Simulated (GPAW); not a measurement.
# HoS (Fm-3m) in GPAW: convergence with k mesh

Aim: find how far k mesh must go before the results for HoS settle, at PBE. This setting moves, with any that are tied to it; all else stays.

All numbers are computed with GPAW 26.7.0; they aren't measurements. Logs are shortened: lines on timing, memory, paths and dates and some standing lists are left out, and cuts for length are marked. The log counts tension as positive stress, the text compression.

## (1) The crystal as given

The structure is cubic, space group Fm-3m (No. 225). The conventional cell has a = 5.465 Å, b = 5.465 Å, c = 5.465 Å, α = 90.00°, β = 90.00°, γ = 90.00°. Ho (site symmetry m-3m) has 6 S at 2.73 Å as nearest neighbours. S (site symmetry m-3m) has 6 Ho at 2.73 Å as nearest neighbours.

## (2) With k mesh 2 × 2 × 2

File run.py:

```python
from ase.dft.bandgap import bandgap
from ase.io import read, write
from ase.units import GPa
from gpaw import GPAW, PW

atoms = read('HoS.xyz')
atoms.set_initial_magnetic_moments([4.0, 0.0])

calc = GPAW(mode=PW(800),
            xc='PBE',
            kpts={'size': (2, 2, 2), 'gamma': True},
            occupations={'name': 'fermi-dirac', 'width': 0.05},
            nbands=27,
            convergence={'density': 1e-05, 'energy': 1e-05},
            maxiter=100,
            txt='gpaw.txt')
atoms.calc = calc
energy = atoms.get_potential_energy()
forces = atoms.get_forces()
stress = atoms.get_stress()
calc.write('gs.gpw')
write('result.traj', atoms)
print(f'Energy: {energy:.6f} eV')
print('Forces (eV/A):')
print(forces.round(4))
print('Stress (GPa):', (stress / GPa).round(3))
print('Moments:', calc.get_magnetic_moments().round(3))
print('Fermi level:', round(calc.get_fermi_level(), 4), 'eV')
print(f'Gap: {bandgap(calc)[0]:.4f} eV, direct: {bandgap(calc, direct=True)[0]:.4f} eV')
```

File HoS.xyz:

```xyz
2
Lattice="0.0000000000 2.7325000000 2.7325000000 2.7325000000 0.0000000000 2.7325000000 2.7325000000 2.7325000000 0.0000000000" Properties=species:S:1:pos:R:3 pbc="T T T"
Ho     0.0000000000      0.0000000000      0.0000000000
S      2.7325000000      2.7325000000      2.7325000000
```

Potentials or basis: GPAW PAW data sets (gpaw-data 1.2.1), pw.

On the command line:

```sh
> OMP_NUM_THREADS=1 python run.py
```

Run time: 21 s. Hardware: 1 thread of Arm Neoverse V2, shared host; peak memory 0.2 GiB.

Results:

- Free energy: -11.9236 eV
- Pressure: 3.8 GPa
- Band gap on the k mesh: none (metal or under the smearing width)
- Net moment: 3.75 μB per cell
- Site moments: Ho +3.64; S +0.07 μB

## (3) With k mesh 3 × 3 × 3

run.py: that of step 2 with these lines changed.

```diff
@@ -10,3 +10,3 @@
             xc='PBE',
-            kpts={'size': (2, 2, 2), 'gamma': True},
+            kpts={'size': (3, 3, 3), 'gamma': True},
             occupations={'name': 'fermi-dirac', 'width': 0.05},
```

HoS.xyz is that of step 2.

Potentials or basis: GPAW PAW data sets (gpaw-data 1.2.1), pw.

On the command line:

```sh
> OMP_NUM_THREADS=1 python run.py
```

Run time: 23 s. Hardware: 1 thread of Arm Neoverse V2, shared host; peak memory 0.2 GiB.

What came out:

| Item | Value |
| --- | --- |
| Free energy | -12.2113 eV |
| Pressure | 4.8 GPa |
| Band gap on the k mesh | none (metal or under the smearing width) |
| Net moment | 3.44 μB per cell |
| Site moments | Ho +3.47; S +0.01 μB |

## (4) With k mesh 4 × 4 × 4

run.py: that of step 3 with these lines changed.

```diff
@@ -10,3 +10,3 @@
             xc='PBE',
-            kpts={'size': (3, 3, 3), 'gamma': True},
+            kpts={'size': (4, 4, 4), 'gamma': True},
             occupations={'name': 'fermi-dirac', 'width': 0.05},
```

HoS.xyz is that of step 3.

On the command line:

```sh
> OMP_NUM_THREADS=1 python run.py
```

Run time: 37 s. Hardware: 1 thread of Arm Neoverse V2, shared host; peak memory 0.21 GiB.

Results:

- Free energy: -12.1483 eV
- Pressure: 5.3 GPa
- Band gap on the k mesh: none (metal or under the smearing width)
- Net moment: 3.28 μB per cell
- Site moments: Ho +3.39; S +0.00 μB

## (5) With k mesh 5 × 5 × 5

run.py: that of step 4 with these lines changed.

```diff
@@ -10,3 +10,3 @@
             xc='PBE',
-            kpts={'size': (4, 4, 4), 'gamma': True},
+            kpts={'size': (5, 5, 5), 'gamma': True},
             occupations={'name': 'fermi-dirac', 'width': 0.05},
```

HoS.xyz is that of step 4.

On the command line:

```sh
> OMP_NUM_THREADS=1 python run.py
```

Wall time 48 s (1 thread of Arm Neoverse V2, shared host); peak memory 0.22 GiB.

Results (log left out):

```yaml
Free_energy: -12.1239 eV
Pressure: 5.3 GPa
Band_gap_on_the_k_mesh: none (metal or under the smearing width)
Net_moment: 3.33 μB per cell
Site_moments: Ho +3.41; S +0.00 μB
```

## (6) With k mesh 6 × 6 × 6

run.py: that of step 5 with these lines changed.

```diff
@@ -10,3 +10,3 @@
             xc='PBE',
-            kpts={'size': (5, 5, 5), 'gamma': True},
+            kpts={'size': (6, 6, 6), 'gamma': True},
             occupations={'name': 'fermi-dirac', 'width': 0.05},
```

HoS.xyz is that of step 5.

Potentials or basis: GPAW PAW data sets (gpaw-data 1.2.1), pw.

On the command line:

```sh
> OMP_NUM_THREADS=1 python run.py
```

It took 69 s on 1 thread of Arm Neoverse V2, shared host; peak memory 0.23 GiB.

It converged, with:

| Property | Result |
| --- | --- |
| Free energy | -12.1353 eV |
| Pressure | 5.4 GPa |
| Band gap on the k mesh | none (metal or under the smearing width) |
| Net moment | 3.31 μB per cell |
| Site moments | Ho +3.40; S +0.00 μB |

## (7) With k mesh 8 × 8 × 8

run.py: that of step 6 with these lines changed.

```diff
@@ -10,3 +10,3 @@
             xc='PBE',
-            kpts={'size': (6, 6, 6), 'gamma': True},
+            kpts={'size': (8, 8, 8), 'gamma': True},
             occupations={'name': 'fermi-dirac', 'width': 0.05},
```

HoS.xyz is that of step 6.

On the command line:

```sh
> OMP_NUM_THREADS=1 python run.py
```

Wall time 2 min (1 thread of Arm Neoverse V2, shared host); peak memory 0.26 GiB.

The run converged. Its results:

- Free energy: -12.1370 eV
- Pressure: 5.3 GPa
- Band gap on the k mesh: none (metal or under the smearing width)
- Net moment: 3.33 μB per cell
- Site moments: Ho +3.41; S +0.00 μB

## (8) With k mesh 9 × 9 × 9

run.py: that of step 7 with these lines changed.

```diff
@@ -10,3 +10,3 @@
             xc='PBE',
-            kpts={'size': (8, 8, 8), 'gamma': True},
+            kpts={'size': (9, 9, 9), 'gamma': True},
             occupations={'name': 'fermi-dirac', 'width': 0.05},
```

HoS.xyz is that of step 7.

On the command line:

```sh
> OMP_NUM_THREADS=1 python run.py
```

Run time: 2.4 min. Hardware: 1 thread of Arm Neoverse V2, shared host; peak memory 0.27 GiB.

Results (log left out):

* Free energy: -12.1366 eV
* Pressure: 5.3 GPa
* Band gap on the k mesh: none (metal or under the smearing width)
* Net moment: 3.32 μB per cell
* Site moments: Ho +3.41; S +0.00 μB

## (9) With k mesh 11 × 11 × 11

run.py: that of step 8 with these lines changed.

```diff
@@ -10,3 +10,3 @@
             xc='PBE',
-            kpts={'size': (9, 9, 9), 'gamma': True},
+            kpts={'size': (11, 11, 11), 'gamma': True},
             occupations={'name': 'fermi-dirac', 'width': 0.05},
```

HoS.xyz is that of step 8.

Potentials or basis: GPAW PAW data sets (gpaw-data 1.2.1), pw.

On the command line:

```sh
> OMP_NUM_THREADS=1 python run.py
```

gpaw.txt:

```text
__  _  _
 | _ |_)|_||  |
 |__||  | ||/\| - 26.7.0

Input parameters:
  mode=PW(ecut=800.0),
  convergence={'density': 1e-05, 'energy': 1e-05},
  kpts=MonkhorstPack(size=(11, 11, 11), gamma=True),
  maxiter=100,
  nbands=27,
  occupations=Occupations(name='fermi-dirac', width=0.05),
  xc=XC(name='PBE')

Diagonalizing LCAO Hamiltonian
Converting LCAO to pw mode

                S

       Ho

Atoms  # Å, Bohr magnetons
|   | symbol |        x |        y |        z |    initial magnetic moments |
|---|--------|----------|----------|----------|-----------------------------|
| 0 |     Ho | 0.000000 | 0.000000 | 0.000000 | ( 0.0000,  0.0000,  4.0000) |
| 1 |      S | 2.732500 | 2.732500 | 2.732500 | ( 0.0000,  0.0000,  0.0000) |

Unit cell  # Å
| periodic |        x |        y |        z |  lengths |    angles |
|----------|----------|----------|----------|----------|-----------|
|      yes | 0.000000 | 2.732500 | 2.732500 | 3.864339 | 60.000000 |
|      yes | 2.732500 | 0.000000 | 2.732500 | 3.864339 | 60.000000 |
|      yes | 2.732500 | 2.732500 | 0.000000 | 3.864339 | 60.000000 |

Number of symmetries: 48
Symmetry operations  # r_c * U_cc + t_c -> r_c
|    | kind |            matrix            |
|----|------|------------------------------|
|  0 |  σ   |  1, 0, 0,  1, 0,-1,  1,-1, 0 |
|  1 |  C2  |  1, 0, 0,  1,-1, 0,  1, 0,-1 |
|  2 |  E   |  1, 0, 0,  0, 1, 0,  0, 0, 1 |
|  3 |  σ   |  1, 0, 0,  0, 0, 1,  0, 1, 0 |
|  4 |  C4  |  1, 0,-1,  1, 0, 0,  1,-1, 0 |
|  5 |  S6  |  1, 0,-1,  1,-1, 0,  1, 0, 0 |
|  6 |  σ   |  1, 0,-1,  0, 1,-1,  0, 0,-1 |
|  7 |  C3  |  1, 0,-1,  0, 0,-1,  0, 1,-1 |
|  8 |  S6  |  1,-1, 0,  1, 0, 0,  1, 0,-1 |
|  9 |  C4  |  1,-1, 0,  1, 0,-1,  1, 0, 0 |
| 10 |  C3  |  1,-1, 0,  0,-1, 1,  0,-1, 0 |
| 11 |  σ   |  1,-1, 0,  0,-1, 0,  0,-1, 1 |
| 12 |  σ   |  0, 1, 0,  1, 0, 0,  0, 0, 1 |
| 13 |  C4  |  0, 1, 0,  0, 1,-1, -1, 1, 0 |
| 14 |  C3  |  0, 1, 0,  0, 0, 1,  1, 0, 0 |
| 15 |  S6  |  0, 1, 0, -1, 1, 0,  0, 1,-1 |
| 16 |  C2  |  0, 1,-1,  1, 0,-1,  0, 0,-1 |
| 17 |  σ   |  0, 1,-1,  0, 1, 0, -1, 1, 0 |
| 18 |  S4  |  0, 1,-1,  0, 0,-1,  1, 0,-1 |
| 19 |  C4  |  0, 1,-1, -1, 1, 0,  0, 1, 0 |
| 20 |  C3  |  0, 0, 1,  1, 0, 0,  0, 1, 0 |
| 21 |  σ   |  0, 0, 1,  0, 1, 0,  1, 0, 0 |
| 22 |  S6  |  0, 0, 1,  0,-1, 1, -1, 0, 1 |
| 23 |  C4  |  0, 0, 1, -1, 0, 1,  0,-1, 1 |
| 24 |  S4  |  0, 0,-1,  1, 0,-1,  0, 1,-1 |
| 25 |  C3  |  0, 0,-1,  0, 1,-1,  1, 0,-1 |
| 26 |  C2  |  0, 0,-1,  0,-1, 0, -1, 0, 0 |
| 27 |  S6  |  0, 0,-1, -1, 0, 0,  0,-1, 0 |
| 28 |  S4  |  0,-1, 1,  1,-1, 0,  0,-1, 0 |
| 29 |  C4  |  0,-1, 1,  0, 0, 1, -1, 0, 1 |
| 30 |  C2  |  0,-1, 1,  0,-1, 0,  1,-1, 0 |
| 31 |  σ   |  0,-1, 1, -1, 0, 1,  0, 0, 1 |
| 32 |  C3  |  0,-1, 0,  1,-1, 0,  0,-1, 1 |
| 33 |  S6  |  0,-1, 0,  0, 0,-1, -1, 0, 0 |
| 34 |  S4  |  0,-1, 0,  0,-1, 1,  1,-1, 0 |
| 35 |  C2  |  0,-1, 0, -1, 0, 0,  0, 0,-1 |
| 36 |  C2  | -1, 1, 0,  0, 1, 0,  0, 1,-1 |
| 37 |  S6  | -1, 1, 0,  0, 1,-1,  0, 1, 0 |
| 38 |  S4  | -1, 1, 0, -1, 0, 1, -1, 0, 0 |
| 39 |  C3  | -1, 1, 0, -1, 0, 0, -1, 0, 1 |
| 40 |  S6  | -1, 0, 1,  0, 0, 1,  0,-1, 1 |
| 41 |  C2  | -1, 0, 1,  0,-1, 1,  0, 0, 1 |
| 42 |  C3  | -1, 0, 1, -1, 1, 0, -1, 0, 0 |
| 43 |  S4  | -1, 0, 1, -1, 0, 0, -1, 1, 0 |
| 44 |  C2  | -1, 0, 0,  0, 0,-1,  0,-1, 0 |
| 45 |  i   | -1, 0, 0,  0,-1, 0,  0, 0,-1 |
| 46 |  σ   | -1, 0, 0, -1, 1, 0, -1, 0, 1 |
| 47 |  C2  | -1, 0, 0, -1, 0, 1, -1, 1, 0 |

BZ-sampling:
  Number of BZ points: 1331
  Number of IBZ points: 56

  Monkhorst-Pack size: [11, 11, 11]
  Monkhorst-Pack shift: [0, 0, 0]

K-points  # in reciprocal-cell coordinates
|     |                                coordinates |     weight |
|-----|--------------------------------------------|------------|
|   0 | (  0.00000000,   0.00000000,   0.00000000) | 0.00075131 |
|   1 | (  0.09090909,   0.09090909,   0.00000000) | 0.00450789 |
|   2 | (  0.09090909,   0.09090909,   0.09090909) | 0.00601052 |
|   3 | (  0.18181818,   0.09090909,   0.09090909) | 0.00901578 |
|   4 | (  0.18181818,   0.18181818,   0.00000000) | 0.00450789 |
|   5 | (  0.18181818,   0.18181818,   0.09090909) | 0.01803156 |
|   6 | (  0.18181818,   0.18181818,   0.18181818) | 0.00601052 |
|   7 | (  0.27272727,   0.18181818,   0.09090909) | 0.01803156 |
|   8 | (  0.27272727,   0.18181818,   0.18181818) | 0.01803156 |
|   9 | (  0.27272727,   0.27272727,   0.00000000) | 0.00450789 |
| ... |                                            |            |
|  55 | (  0.45454545,   0.45454545,   0.45454545) | 0.00601052 |

Plane wave coefficients: 2116
Cutoff: 800.0 eV

Spin-components: 2 (collinear spins)
Bands:           27
Projectors:      13
Spin-degeneracy: 1
Datatype:        complex128

Parallelization:
  kpt:    1
  domain: 1
  band:   1

Density:
  Valence electrons: 27.0
  Components: 2
  Grid points: [27 27 27]
  Charge: 0.0  # |e|

Potential:
  Grid points: [27 27 27]

species:
  Ho:
    name:    Holmium
    Z:       67.0
    valence: 21
    core:    46
    charge:  0.0  # [|e|]
    compensation charges:
      type: gauss
      rc: 0.35  # [Å]
      lmax: 2
    cutoffs:
      filter: 1.17  # [Å]
      core: 1.75  # [Å]
    projectors
    | kind |    occ | energy [eV] | rcut [Å] |
    |------|--------|-------------|----------|
    |   5s |  2.000 |     -50.378 |    1.164 |
    |   6s |  2.000 |      -3.789 |    1.164 |
    |   5p |  6.000 |     -25.868 |    1.164 |
    |   6p |  0.000 |      -1.147 |    1.164 |
    |   5d |  0.000 |      -1.042 |    1.164 |
    |   4f | 11.000 |      -3.138 |    1.164 |
    |    d |        |      26.169 |    1.164 |
    |    f |        |      24.074 |    1.164 |

    Using partial waves for Ho as LCAO basis

  S:
    name:    Sulfur
    Z:       16.0
    valence: 6
    core:    10
    charge:  0.0  # [|e|]
    compensation charges:
      type: gauss
      rc: 0.24  # [Å]
      lmax: 2
    cutoffs:
      filter: 1.77  # [Å]
      core: 1.66  # [Å]
    projectors
    | kind |    occ | energy [eV] | rcut [Å] |
    |------|--------|-------------|----------|
    |   3s |  2.000 |     -17.254 |    0.974 |
    |   3p |  4.000 |      -7.008 |    0.979 |
    |    s |        |       9.957 |    0.974 |
    |    p |        |      20.203 |    0.979 |
    |    d |        |       0.000 |    0.900 |

    Using partial waves for S as LCAO basis

Reference energy: -354164.579410  # eV

eigensolver:
  PPCG
  Converge bands: occupied
  niter=2

density mixing:
  MSR1-Mixer
  Pratt-step length: 0.05
  Maximum mixing coefficient: 0.75
  Old densities: 10
  SVD Regularization: 0.005
  Good broyden scale: 1.0
  Trust region scale: 1.0
  Backstep threshold: 4.0
  History deletion threshold: 6.0
  Fourier metric: weight=20.0, sigma=0.015

occupation numbers:
  Fermi-Dirac:
    width: 0.0500  # eV

poisson solver:
  ecut: 6400.0  # eV

xc functional:
  name: PBE with 2 nearest neighbor stencil

convergence criteria:
- Maximum integral of absolute [dens]ity change: 1e-05 electrons / valence electron
- Maximum [total energy] change in last 3 cyles: 1e-05 eV / valence electron
- Maximum integral of absolute [eigenst]ate change: 4e-08 eV^2 / valence electron
maximum number of iterations: 100

SCF iterations
|iter     | |      energy | eigst |  dens |  magmom |
|---------|-|-------------|-------|-------|---------|
|iter:   1| |  -18.605003 | -0.14 |       |  +3.8303|
|iter:   2| |  -12.378340 | -0.95 | -0.42 |  +3.6763|
|iter:   3| |  -12.139899 | -2.25 | -1.11 |  +3.6413|
|iter:   4| |  -12.180191 | -1.76 | -1.20 |  +3.5284|
|iter:   5| |  -12.069194 | -2.83 | -1.21 |  +3.5188|
|iter:   6| |  -12.046550 | -2.67 | -1.34 |  +3.4275|
|iter:   7| |  -12.059047 | -2.40 | -1.66 |  +3.3405|
|iter:   8| |  -12.059460 | -4.58 | -1.99 |  +3.3120|
|iter:   9| |  -12.050387 | -3.42 | -2.01 |  +3.3028|
|iter:  10| |  -12.050353 | -4.93 | -2.51 |  +3.3032|
|iter:  11| |  -12.049827 | -5.42 | -2.84 |  +3.3056|
|iter:  12| |  -12.050121 | -6.11 | -3.06 |  +3.3056|
|iter:  13| |  -12.050023 | -7.45c| -3.69 |  +3.3049|
|iter:  14| |  -12.050056c| -7.51c| -3.82 |  +3.3037|
|iter:  15| |  -12.050063c| -7.69c| -4.14 |  +3.3031|
|iter:  16| |  -12.050064c| -8.45c| -4.44 |  +3.3032|
|iter:  17| |  -12.050065c| -7.96c| -4.89 |  +3.3031|
|iter:  18| |  -12.050065c| -8.74c| -5.42c|  +3.3031|

Converged in 18 steps
Energy contributions relative to reference atoms: (reference = -354164.579410)

Energy contributions:
  Kinetic:         -37.970702
  Coulomb:          34.455757
  Zero:              0.928888
  External:          0.000000
  Xc:               -9.380946
  Entropy:          -0.166124
  Spinorbit:         0.000000
  ----------------------------
  Free energy:     -12.133127
  Extrapolated:    -12.050065

dipole moment: (-27.773444, -27.773444, -27.773444)  # |e|*Ang

Total magnetic moment: (0.000000, 0.000000, 3.303076)

Local magnetic moments
|        x |        y |        z |
|----------|----------|----------|
| 0.000000 | 0.000000 | 3.398961 |  # Ho   0
| 0.000000 | 0.000000 | 0.002081 |  # S    1

Fermi level: 10.418
Eigenvalues  # (at kpt = [0.000, 0.000, 0.000])
| band index |      eig [eV] | occ [0-1] |      eig [eV] | occ [0-1] |
|------------|---------------|-----------|---------------|-----------|
|          0 |       -37.630 |     1.000 |       -36.161 |     1.000 |
|        ... |               |           |               |           |
|          4 |        -4.296 |     1.000 |        -4.295 |     1.000 |
|          5 |         6.810 |     1.000 |         7.312 |     1.000 |
|          6 |         6.810 |     1.000 |         7.312 |     1.000 |
|          7 |         6.810 |     1.000 |         7.312 |     1.000 |
|          8 |         7.649 |     1.000 |        10.264 |     0.956 |
|          9 |         7.836 |     1.000 |        10.498 |     0.169 |
[... 8 lines left out ...]
|         18 |        12.287 |     0.000 |        12.227 |     0.000 |
|         19 |        12.287 |     0.000 |        12.490 |     0.000 |
|        ... |               |           |               |           |
|         26 |        28.002 |     0.000 |        28.150 |     0.000 |

No gap
No difference between direct/indirect transitions

Forces  # eV/Ang
|       x |        y |        z |
|---------|----------|----------|
| 0.00000 |  0.00000 | -0.00000 |  # Ho   0
| 0.00000 | -0.00000 | -0.00000 |  # S    1

Stress tensor  # eV/Ang^3
|         x |         y |         z |
|-----------|-----------|-----------|
| -0.033346 | -0.000000 |  0.000000 |
| -0.000000 | -0.033346 | -0.000000 |
|  0.000000 | -0.000000 | -0.033346 |

# Writing to gs.gpw (mode='')
```

It took 3.8 min on 1 thread of Arm Neoverse V2, shared host; peak memory 0.32 GiB.

Results:

```yaml
Free_energy: -12.1331 eV
Pressure: 5.3 GPa
Band_gap_on_the_k_mesh: none (metal or under the smearing width)
Net_moment: 3.30 μB per cell
Site_moments: Ho +3.40; S +0.00 μB
```

## (10) Summary

```csv
k mesh,"energy less the tightest run, at zero smearing (meV/atom)",pressure (GPa),largest site moment (μB),SCF cycles,CPU time (s),peak memory (GiB)
2 × 2 × 2,105.33,3.84,3.64,19,21,0.2
3 × 3 × 3,-38.77,4.79,3.47,17,23,0.2
4 × 4 × 4,-8.35,5.25,3.39,18,37,0.21
5 × 5 × 5,4.83,5.30,3.41,18,48,0.22
6 × 6 × 6,-1.69,5.35,3.40,18,69,0.23
8 × 8 × 8,-2.12,5.29,3.41,18,120,0.26
9 × 9 × 9,-2.07,5.28,3.41,18,140,0.27
11 × 11 × 11,0.00,5.34,3.40,18,230,0.32
```

Against the tightest run, the pressure stays within 0.1 GPa from 4 × 4 × 4 on; the largest site moment stays within 0.02 μB from 4 × 4 × 4 on. Not settled before the last step: the energy (to 1 meV/atom). Meshes of other sizes hit other points, so gaps and Fermi surfaces needn't settle smoothly. The tightest run that finished is the yardstick and may itself not be fully converged.

Caveats: one-centre terms of the f shell are cut off; the magnetic or orbital state may not be the lowest; spin-orbit coupling is left out, which moves the levels of the heavy elements; without U or exact exchange the f levels are misplaced, which can close gaps and shift moments and volumes.
